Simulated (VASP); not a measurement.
The system is Mn.

```
CELL_PARAMETERS angstrom
-1.54050 1.54050 1.54050
1.54050 -1.54050 1.54050
1.54050 1.54050 -1.54050
ATOMIC_POSITIONS crystal
Mn 0.00000 0.00000 0.00000
```

This isn't the form of Mn at room conditions, which is a 58-atom cubic cell.

Base run:

| Quantity | Value |
| --- | --- |
| Program | VASP 6.6.1 |
| Functional | PBE |
| Potentials or basis | VASP PAW PBE potentials, release 64 (Mn_GW) |
| Cutoff | 550 eV |
| k mesh | 12 × 12 × 12 |
| Occupations | gaussian, width 0.1 eV |
| Spin | collinear spin, ferromagnetic start |
| Starting moments | [4.0] μB |

Its results: band gap on the k mesh none (metal or under the smearing width); pressure -34.5 GPa; net moment 1.48 μB per cell; site moments Mn +1.48 μB.

**Question.** The run is repeated on the same cell with these changes: further incar settings from ALGO = Fast; EDIFF = 1.00e-06; NBANDS = 14 to ALGO = Fast; EDIFF = 1e-07. What comes out?

**Answer.** Band gap on the k mesh none (metal or under the smearing width); pressure -10.1 GPa; net moment 3.09 μB per cell; site moments Mn +3.00 μB.

Caveats: the pressure on the cell as given is tens of GPa (some runs).

Of two timed runs behind this (PBE single point), the shorter needed 89 s of wall time and the longer 5.2 min, on one MPI rank of Intel Xeon Platinum 8375C (Ice Lake). The hosts were shared with other jobs, which can slow a run.
